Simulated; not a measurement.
# Gap bowing between AlN and YN

Plane-wave DFT, PBE, scalar-relativistic PAW potentials, cutoff 420 eV, no spin-orbit coupling; no spin polarisation. Y takes a share x of the Al sites in ordered cells of 8 atoms, both ends in space group F-43m (not the usual structure of AlN or YN); cell and atoms relaxed, the order of lowest energy found at each x, Kohn–Sham gaps over the whole zone.

| x | space group | V (Å³/atom) | gap (eV) |
| --- | --- | --- | --- |
| 0.000 | F-43m | 10.671 | 3.312 |
| 0.250 | P-43m | ? | ? |
| 0.500 | P-4m2 | 14.225 | 0.814 |
| 0.750 | P-43m | 16.200 | 0.704 |
| 1.000 | F-43m | 18.386 | 2.058 |

Question: Fit the bowing parameter and predict the missing row.

Answer: With E_g(x) = (1 − x)E_A + xE_B − b x(1 − x), the given alloys yield b = 7.48 eV at x = 0.500, 8.89 eV at x = 0.750; least squares gives b = 7.99 eV. At x = 0.250 the line stands at 2.998 eV and the fit at 1.500 eV; the run gave 2.324 eV. The miss is 824 meV: this row alone gives b = 3.60 eV, so one b doesn't serve. Each small cell has its own order, and the band or valley that sets the gap can change along the series. A linear mix of volumes gives 12.600 Å³/atom against 12.419 (-1.4 %). Mixing costs up to 0.46 eV per mixed site in these cells, above the k_BT ln 2 of random mixing (0.08 eV at 1300 K), so such alloys tend to separate in equilibrium.

Cost: about 3.9 core-minutes for the runs cited, on AMD EPYC 7R43 (Zen 3) (shared hosts).